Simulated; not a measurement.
# A point defect in CaF2: Mn on a Ca site, part 3 of 4

A defect calculation: Mn on a Ca site in CaF2, supercell of 48 sites, in the charges +1, 0, -1.

DFT PBE, scalar-relativistic, plane waves, PAW. Earlier steps stand in the parts before.

### Step 16. More of the same log: Mn on a Ca site (a), charge +1, atoms relaxed at the host's cell, started again with a moment of 2 muB

Output, continued, shortened:

```text
[...]
--- Relaxed structure (2 steps of the walk, 2 accepted, 0 SCFs on fresh bases) ---
  F+E_penalty+E_count = -57118.43848419 eV   max|allowed force component| = 5.498e-3 eV/Å
  atoms:
    - { symbol: Mn, position: [0.5, 0.75, 0.75] }
    - { symbol: Ca, position: [0.25010212767499995, -0.0001021276750000355, 0.7499999999999999] }
    - { symbol: Ca, position: [0.749897872325, 0.75, 0.500102127675] }
[...]
    35      F      7.6739     0.0086
    36      F      7.6739     0.0086
    37      F      7.6739     0.0086
    38      F      7.7657    -0.0009
    39      F      7.7657    -0.0009
    40      F      7.7657    -0.0009
    41      F      7.7657    -0.0009
    42      F      7.7657    -0.0009
    43      F      7.7657    -0.0009
    44      F      7.7657    -0.0009
    45      F      7.7657    -0.0009
    46      F      7.6739     0.0086
    47      F      7.7657    -0.0009
  spilling = 0.007853 (of n_electrons = 388.000000)
```

It took 56 s on 4 threads of Arm Neoverse V2, shared host; peak memory 2.6 GiB.

Step by step:

| step | energy from step 1 (eV/cell) | largest force component (eV/Å) |
| --- | --- | --- |
| 1 | 0.0000 | 0.0055 |
| 2 | 0.0000 | 0.0055 |

Step 1 is the start. Step 2 solves the same geometry again.

Total moment 4.00 μB. The largest moments inside atomic spheres (μB): Mn1 (3.64).

For the maps the cell is shifted so that the defect's site lies at its middle.

Density in a lattice plane of the grid's cell (edges 9.55 and 9.55 Å, at 0.500 of the third edge), which holds Mn and Ca and F.

Ten even steps from '0' (0.01 e/Å³) to '9' (28.45 e/Å³):
```
100001100000000001100001
000000000000000000000000
000000000000000000000000
110000110000000000000000
420001210001320000000002
100001100002300000000001
000000000000000000000000
000000000000000000000000
000000010000220000100000
000000330004940003300000
000000100002200001000000
000000000000000000000000
000000000000000000000000
110000000000320000110000
420000000002310001210002
100000000000000001100001
000000000000000000000000
000000000000000000000000
110000110000000000110000
210001420000000002410001
```
Columns run along the first of these edges and rows up along the second, over one cell in 24 and 20 even steps from the bottom left corner. Atoms in the plane (fractional): Mn at (0.50, 0.50), Ca at (0.75, 0.25), Ca at (0.00, 0.00), Ca at (0.25, 0.75), F at (0.27, 0.50), F at (0.50, 0.27), F at (0.75, 1.00), F at (1.00, 0.75), F at (0.73, 0.50), F at (0.00, 0.25), F at (0.25, 0.00), F at (0.50, 0.73).

ELF in the same plane.

Ten even steps from ' ' (0.00) to '@' (0.91):
```
@@%%::..%%%%%%%%==            ==%%%%%%%%--  %%@@
==..    --++==..              ..++##**--    ==**
--++--      ==**==    ..----..    ....        ..
%%%%%%..::%%@@@@%%....**%%%%##::            ==%%
==%%##  %%@@%%@@%%  **%%**%%%%--          --%%%%
%%%%--  %%@@@@%%::..%%%%**%%**..          --%%%%
**--    ==**==      ++%%##==..      ..    ..++##
..          ::**++..  ........  ..==##**::    ::
        ..**%%%%%%==  ==####--  **%%%%%%**      
        ++%%****%%::::%%@@%%::::%%****%%++      
        **%%%%%%**  --####==  ==%%%%%%**..      
..::    ::**##==..  ........  ..++**::          
**##++..    ..      ..==##%%++      ==**==    --
%%%%%%--          ..**%%**%%%%..::%%@@@@%%  --%%
==%%%%--          --%%%%**%%**  %%@@%%@@%%  ##%%
%%%%==            ::##%%%%**....%%@@@@%%::..%%%%
--..        ....    ..----..    ==**==      --++
==**==    --**##++..              ..==++--    ..
@@@@%%  --%%%%%%%%==            ==%%%%%%%%..::%%
%%@@%%  ##%%==%%%%--          --%%%%==%%##  %%@@
```
Columns run along the first of these edges and rows up along the second, over one cell in 24 and 20 even steps from the bottom left corner. Atoms in the plane (fractional): Mn at (0.50, 0.50), Ca at (0.75, 0.25), Ca at (0.00, 0.00), Ca at (0.25, 0.75), F at (0.27, 0.50), F at (0.50, 0.27), F at (0.75, 1.00), F at (1.00, 0.75), F at (0.73, 0.50), F at (0.00, 0.25), F at (0.25, 0.00), F at (0.50, 0.73).

Both are smooth fields of the valence electrons: close to the nuclei they are not physical.

Spin density (up less down) in a lattice plane of the grid's cell (edges 9.55 and 9.55 Å, at 0.500 of the third edge), which holds Mn and Ca and F.

Ten even steps from '0' (-0.04 e/Å³) to '9' (8.48 e/Å³):
```
000000000000000000000000
000000000000000000000000
000000000000000000000000
000000000000000000000000
000000000000000000000000
000000000000000000000000
000000000000000000000000
000000000000000000000000
000000000000220000000000
000000000003930000000000
000000000002200000000000
000000000000000000000000
000000000000000000000000
000000000000000000000000
000000000000000000000000
000000000000000000000000
000000000000000000000000
000000000000000000000000
000000000000000000000000
000000000000000000000000
```
Columns run along the first of these edges and rows up along the second, over one cell in 24 and 20 even steps from the bottom left corner. Atoms in the plane (fractional): Mn at (0.50, 0.50), Ca at (0.75, 0.25), Ca at (0.00, 0.00), Ca at (0.25, 0.75), F at (0.27, 0.50), F at (0.50, 0.27), F at (0.75, 1.00), F at (1.00, 0.75), F at (0.73, 0.50), F at (0.00, 0.25), F at (0.25, 0.00), F at (0.50, 0.73).

Maxima of ELF outside the ion cores: 0.84 in the shell around F, 0.6 Å from F.

Both starts end within 3 meV of each other, with 4.00 and 4.00 μB.

### Step 17. Relaxing the defect, charge -1


input.yaml reads:

```yaml
crystal:
  lattice:
    - [-5.5117621006, 5.5117621006, -5.5117621006]
    - [5.5117621006, 5.5117621006, 5.5117621006]
    - [5.5117621006, -5.5117621006, -5.5117621006]
  atoms:
    - { symbol: Mn, position: [0.5, 0.75, 0.75], spin: 4.0 }
    - { symbol: Ca, position: [0.2512365193, -0.0012365193, 0.75] }
    - { symbol: Ca, position: [0.7487634807, 0.75, 0.5012365193] }
    - { symbol: Ca, position: [0.0, 0.25, 0.75] }
    - { symbol: Ca, position: [0.5, -0.0012365193, 0.5012365193] }
    - { symbol: Ca, position: [0.7487634807, 0.5012365193, 0.75] }
    - { symbol: Ca, position: [0.2512365193, 0.2524730387, 0.5012365193] }
    - { symbol: Ca, position: [0.0, 0.75, 0.25] }
    - { symbol: Ca, position: [0.7487634807, -0.0012365193, 0.2475269613] }
    - { symbol: Ca, position: [0.0024730387, 0.5012365193, 0.5012365193] }
    - { symbol: Ca, position: [0.2512365193, 0.75, -0.0012365193] }
    - { symbol: Ca, position: [0.5, 0.25, 0.25] }
    - { symbol: Ca, position: [0.2512365193, 0.5012365193, 0.2524730387] }
    - { symbol: Ca, position: [-0.0024730387, -0.0012365193, -0.0012365193] }
    - { symbol: Ca, position: [0.7487634807, 0.2475269613, -0.0012365193] }
    - { symbol: Ca, position: [0.5, 0.5012365193, -0.0012365193] }
    - { symbol: F, position: [0.2565099407, 0.75, 0.75] }
    - { symbol: F, position: [-0.0004509069, -0.0008620435, 0.75] }
    - { symbol: F, position: [0.5, 0.75, 0.5065099407] }
    - { symbol: F, position: [0.7491379565, 0.2495490931, 0.75] }
    - { symbol: F, position: [0.2508620435, 0.0004111366, 0.5008620435] }
    - { symbol: F, position: [0.5, 0.5065099407, 0.75] }
    - { symbol: F, position: [0.0004509069, 0.2504509069, 0.4995888634] }
    - { symbol: F, position: [0.7491379565, 0.75, 0.2495490931] }
    - { symbol: F, position: [0.5, -0.0008620435, 0.2495490931] }
    - { symbol: F, position: [0.7504111366, 0.5008620435, 0.5008620435] }
    - { symbol: F, position: [-0.0004509069, 0.75, -0.0008620435] }
    - { symbol: F, position: [0.2495888634, 0.2504509069, 0.2504509069] }
    - { symbol: F, position: [0.0004509069, 0.4995888634, 0.2504509069] }
    - { symbol: F, position: [0.7434900593, -0.0065099407, -0.0065099407] }
    - { symbol: F, position: [0.5, 0.2495490931, -0.0008620435] }
    - { symbol: F, position: [0.2508620435, 0.5008620435, 0.0004111366] }
    - { symbol: F, position: [0.2508620435, 0.2504509069, 0.75] }
    - { symbol: F, position: [0.0004509069, 0.5008620435, 0.75] }
    - { symbol: F, position: [0.5, 0.2504509069, 0.5008620435] }
    - { symbol: F, position: [0.7434900593, 0.75, 0.75] }
    - { symbol: F, position: [0.2565099407, 0.5065099407, 0.5065099407] }
    - { symbol: F, position: [0.5, -0.0065099407, 0.75] }
    - { symbol: F, position: [0.0004509069, 0.75, 0.5008620435] }
    - { symbol: F, position: [0.7504111366, 0.2495490931, 0.2495490931] }
    - { symbol: F, position: [0.5, 0.5008620435, 0.2504509069] }
    - { symbol: F, position: [0.7491379565, -0.0008620435, 0.4995888634] }
    - { symbol: F, position: [-0.0004509069, 0.2495490931, 0.0004111366] }
    - { symbol: F, position: [0.2508620435, 0.75, 0.2504509069] }
    - { symbol: F, position: [-0.0004509069, 0.0004111366, 0.2495490931] }
    - { symbol: F, position: [0.7491379565, 0.4995888634, -0.0008620435] }
    - { symbol: F, position: [0.5, 0.75, -0.0065099407] }
    - { symbol: F, position: [0.2495888634, -0.0008620435, -0.0008620435] }
  host:
    lattice:
      - [0.0, 2.7558810503, 2.7558810503]
      - [2.7558810503, 0.0, 2.7558810503]
      - [2.7558810503, 2.7558810503, 0.0]
    atoms:
      - { symbol: Ca, position: [0.0, 0.0, 0.0] }
      - { symbol: F, position: [0.75, 0.75, 0.75] }
      - { symbol: F, position: [0.25, 0.25, 0.25] }
total_charge: -1
basis:
  ecutwfc: 420
  xc_grid: 2
kpoints:
  mp_grid: { grid: [2, 2, 2], shift: [0.5, 0.5, 0.5] }
hamiltonian:
  xc: pbe
scf:
  occupations: { method: gaussian, width: 0.01 }
output:
  forces: true
  stress: false
  eigenvalues: true
  populations: true
  charged_corrections:
    defect_position: [0.5, 0.75, 0.75]
    epsilon: [[8.7475, 0.0, 0.0], [0.0, 8.7475, 0.0], [0.0, 0.0, 8.7475]]
magnetization:
  spin_polarized: true
relax:
  adjacent_minimum: "off"
  f_tol: 0.025
  max_steps: 45
```

The run is started by

```console
$ dft run input.yaml --threads 4 --pin off --max-ram 6144MiB --backend cpu --events-out ev --progress --plain --runs-dir out
```

What it wrote, shortened:

```text
Warning: RAYON_NUM_THREADS=4 ignored (pool sized by the plan → 4); use --threads N
[...]
[... 5 set-up lines as earlier in the session ...]
[...]
Crystal: 48 atoms, lattice volume = 669.779 Å³
[...]
spin=Collinear: Kerker preconditioning applied to the charge; magnetization (m = ρ↑ − ρ↓) channel mixes plain (no charge-response kernel on spin).
[...]
SCF iter   4: F=—  HF=-57104.032551 eV  |F-HF|=—  |Δ(HF+E_count)|=   7.46e-3  Δρ=1.38e-3 (↑4.84e-4 ↓1.38e-3)  dr2=1.78e-2  dr2_m=3.44e-3  M=5.152 μB ∫|m|=5.160 μB  β_m=0.80  ethr=1.04e-5  ⟨swp⟩=3.0  Hψ=1556  notcnv=0  defer=177
```

### Step 18. The output, continued: Mn on a Ca site (a), charge -1, atoms relaxed at the host's cell

The log, continued, shortened:

```text
SCF iter   5: F=—  HF=-57104.038891 eV  |F-HF|=—  |Δ(HF+E_count)|=   6.34e-3  Δρ=1.33e-3 (↑5.66e-4 ↓1.33e-3)  dr2=1.43e-2  dr2_m=3.22e-3  M=5.264 μB ∫|m|=5.272 μB  β_m=0.40  ethr=4.57e-6  ⟨swp⟩=2.5  Hψ=1789  notcnv=0  defer=177
[...]
relax step   3: F+E_penalty+E_count = -57104.04230252 eV  Δ(F+E_penalty+E_count) = -9.187e-2 eV  max|allowed force component| = 1.195e-1 eV/Å  Δτ_max = 0.1171 Å  (15 SCF iters, dr2 threshold 1.86e-6 eV, accepted)
[...]
  F (periodic)     = -57104.066624  (uncorrected; the corrections below are reported, never added to it)
[...]
  F Makov-Payne    = -57103.794900  (F + E_corr1; no measured alignment; for a localised charge, not one spread in a band: unchecked)
  no potential alignment in this run, which stands beside a crystal: run the host's input off dft write-host-input, and read the two finished runs by dft place-levels (neither reads a slab, a wire or a sheet, whose cell leaves a vacuum)
--- Band table (eV) ---
[...]
```

### Step 19. The log goes on: Mn on a Ca site (a), charge -1, atoms relaxed at the host's cell

The log, continued, shortened:

```text
[...]
--- Relaxed structure (5 steps of the walk, 5 accepted, 0 SCFs on fresh bases) ---
  F+E_penalty+E_count = -57104.06662362 eV   max|allowed force component| = 2.532e-3 eV/Å
  atoms:
    - { symbol: Mn, position: [0.5, 0.75, 0.75] }
    - { symbol: Ca, position: [0.25110955869866647, -0.0011095586986666073, 0.7499999999999999] }
    - { symbol: Ca, position: [0.7488904413013333, 0.7499999999999999, 0.5011095586986667] }
[...]
    35      F      7.7569     0.0214
    36      F      7.7569     0.0214
    37      F      7.7569     0.0214
    38      F      7.7717     0.0014
    39      F      7.7717     0.0014
    40      F      7.7717     0.0014
    41      F      7.7717     0.0014
    42      F      7.7717     0.0014
    43      F      7.7717     0.0014
    44      F      7.7717     0.0014
    45      F      7.7717     0.0014
    46      F      7.7569     0.0214
    47      F      7.7717     0.0014
  spilling = 0.008301 (of n_electrons = 390.000000)
```

Run time: 2.6 min. Hardware: 4 threads of Arm Neoverse V2, shared host; peak memory 2.6 GiB.

Step by step:

```csv
step,energy from step 1 (eV/cell),largest force component (eV/Å)
1,0.0000,0.2981
2,-0.2239,0.1724
3,-0.3158,0.1195
4,-0.3381,0.0380
5,-0.3401,0.0025
```

Step 1 is the start.

The largest move, 0.16 Å, is shared by several atoms, F17 among them.

The cell's moment is 5.31 μB; within the atoms' spheres the largest parts sit on Mn1 (4.30).

### Step 20. Charge -1 again, with another moment

From the relaxed positions the run starts again with a total moment of 2 μB; the lower of the two states is kept.

input.yaml reads:

```yaml
crystal:
  lattice:
    - [-5.5117621006, 5.5117621006, -5.5117621006]
    - [5.5117621006, 5.5117621006, 5.5117621006]
    - [5.5117621006, -5.5117621006, -5.5117621006]
  atoms:
    - { symbol: Mn, position: [0.5, 0.75, 0.75], spin: 2.0 }
    - { symbol: Ca, position: [0.2511095587, -0.0011095587, 0.75] }
    - { symbol: Ca, position: [0.7488904413, 0.75, 0.5011095587] }
    - { symbol: Ca, position: [0.0, 0.25, 0.75] }
    - { symbol: Ca, position: [0.5, -0.0011095587, 0.5011095587] }
    - { symbol: Ca, position: [0.7488904413, 0.5011095587, 0.75] }
    - { symbol: Ca, position: [0.2511095587, 0.2522191174, 0.5011095587] }
    - { symbol: Ca, position: [0.0, 0.75, 0.25] }
    - { symbol: Ca, position: [0.7488904413, -0.0011095587, 0.2477808826] }
    - { symbol: Ca, position: [0.0022191174, 0.5011095587, 0.5011095587] }
    - { symbol: Ca, position: [0.2511095587, 0.75, -0.0011095587] }
    - { symbol: Ca, position: [0.5, 0.25, 0.25] }
    - { symbol: Ca, position: [0.2511095587, 0.5011095587, 0.2522191174] }
    - { symbol: Ca, position: [-0.0022191174, -0.0011095587, -0.0011095587] }
    - { symbol: Ca, position: [0.7488904413, 0.2477808826, -0.0011095587] }
    - { symbol: Ca, position: [0.5, 0.5011095587, -0.0011095587] }
    - { symbol: F, position: [0.2393724633, 0.75, 0.75] }
    - { symbol: F, position: [0.0014190287, 0.0018122383, 0.75] }
    - { symbol: F, position: [0.5, 0.75, 0.4893724633] }
    - { symbol: F, position: [0.7518122383, 0.2514190287, 0.75] }
    - { symbol: F, position: [0.2481877617, -0.0003932096, 0.4981877617] }
    - { symbol: F, position: [0.5, 0.4893724633, 0.75] }
    - { symbol: F, position: [-0.0014190287, 0.2485809713, 0.5003932096] }
    - { symbol: F, position: [0.7518122383, 0.75, 0.2514190287] }
    - { symbol: F, position: [0.5, 0.0018122383, 0.2514190287] }
    - { symbol: F, position: [0.7496067904, 0.4981877617, 0.4981877617] }
    - { symbol: F, position: [0.0014190287, 0.75, 0.0018122383] }
    - { symbol: F, position: [0.2503932096, 0.2485809713, 0.2485809713] }
    - { symbol: F, position: [-0.0014190287, 0.5003932096, 0.2485809713] }
    - { symbol: F, position: [0.7606275367, 0.0106275367, 0.0106275367] }
    - { symbol: F, position: [0.5, 0.2514190287, 0.0018122383] }
    - { symbol: F, position: [0.2481877617, 0.4981877617, -0.0003932096] }
    - { symbol: F, position: [0.2481877617, 0.2485809713, 0.75] }
    - { symbol: F, position: [-0.0014190287, 0.4981877617, 0.75] }
    - { symbol: F, position: [0.5, 0.2485809713, 0.4981877617] }
    - { symbol: F, position: [0.7606275367, 0.75, 0.75] }
    - { symbol: F, position: [0.2393724633, 0.4893724633, 0.4893724633] }
    - { symbol: F, position: [0.5, 0.0106275367, 0.75] }
    - { symbol: F, position: [-0.0014190287, 0.75, 0.4981877617] }
    - { symbol: F, position: [0.7496067904, 0.2514190287, 0.2514190287] }
    - { symbol: F, position: [0.5, 0.4981877617, 0.2485809713] }
    - { symbol: F, position: [0.7518122383, 0.0018122383, 0.5003932096] }
    - { symbol: F, position: [0.0014190287, 0.2514190287, -0.0003932096] }
    - { symbol: F, position: [0.2481877617, 0.75, 0.2485809713] }
    - { symbol: F, position: [0.0014190287, -0.0003932096, 0.2514190287] }
    - { symbol: F, position: [0.7518122383, 0.5003932096, 0.0018122383] }
    - { symbol: F, position: [0.5, 0.75, 0.0106275367] }
    - { symbol: F, position: [0.2503932096, 0.0018122383, 0.0018122383] }
  host:
    lattice:
      - [0.0, 2.7558810503, 2.7558810503]
      - [2.7558810503, 0.0, 2.7558810503]
      - [2.7558810503, 2.7558810503, 0.0]
    atoms:
      - { symbol: Ca, position: [0.0, 0.0, 0.0] }
      - { symbol: F, position: [0.75, 0.75, 0.75] }
      - { symbol: F, position: [0.25, 0.25, 0.25] }
total_charge: -1
basis:
  ecutwfc: 420
  xc_grid: 2
kpoints:
  mp_grid: { grid: [2, 2, 2], shift: [0.5, 0.5, 0.5] }
hamiltonian:
  xc: pbe
scf:
  occupations: { method: gaussian, width: 0.01 }
output:
  forces: true
  stress: false
  eigenvalues: true
  populations: true
  charged_corrections:
    defect_position: [0.5, 0.75, 0.75]
    epsilon: [[8.7475, 0.0, 0.0], [0.0, 8.7475, 0.0], [0.0, 0.0, 8.7475]]
  write_density: true
  write_potential: true
  elf: true
  volumetric_format: npy
magnetization:
  spin_polarized: true
relax:
  adjacent_minimum: "off"
  f_tol: 0.025
  max_steps: 45
```

The run is started by

```console
$ dft run input.yaml --threads 4 --pin off --max-ram 6144MiB --backend cpu --events-out ev --progress --plain --runs-dir out
```

What it wrote, shortened:

```text
Warning: RAYON_NUM_THREADS=4 ignored (pool sized by the plan → 4); use --threads N
[...]
[... 5 set-up lines as earlier in the session ...]
[...]
Crystal: 48 atoms, lattice volume = 669.779 Å³
[...]
relax step   2: F+E_penalty+E_count = -57104.06662363 eV  Δ(F+E_penalty+E_count) = -5.740e-8 eV  max|allowed force component| = 2.532e-3 eV/Å  Δτ_max = 0.0000 Å  (9 SCF iters, accepted)
SCF converged after 9 iterations
Magnetization: 5.3131 μB (197.6566 up, 192.3434 down)
Absolute magnetization: 5.3222 μB (∫|ρ↑−ρ↓|, with the PAW one-centre terms)
Spin contamination: 0.0124 ħ² per cell (⟨S²⟩ above its minimum at these occupations)
```

### Step 21. The log goes on: Mn on a Ca site (a), charge -1, atoms relaxed at the host's cell, started again with a moment of 2 muB

The log, continued, shortened:

```text
[...]
Free energy (F): -57104.066624 eV
[...]
E sigma→0 (E₀):  -57104.064294 eV
Entropy (-TS):   -0.004659 eV (-0.097 meV/atom)
Fermi energy:    9.682140 eV
[...]
--- Forces (eV/Å), atoms counted from 1 ---
  atom   1  Mn     0.00000000    -0.00000000     0.00000000
  atom   2  Ca     0.00016192    -0.00000000     0.00016192
  atom   3  Ca    -0.00016192     0.00016192     0.00000000
  atom   4  Ca     0.00000000    -0.00000000    -0.00000000
[...]
  F (periodic)     = -57104.066624  (uncorrected; the corrections below are reported, never added to it)
[...]
  F Makov-Payne    = -57103.794900  (F + E_corr1; no measured alignment; for a localised charge, not one spread in a band: unchecked)
  no potential alignment in this run, which stands beside a crystal: run the host's input off dft write-host-input, and read the two finished runs by dft place-levels (neither reads a slab, a wire or a sheet, whose cell leaves a vacuum)
--- Band table (eV) ---
[...]
```

(Part 3 of 4 ends here.)
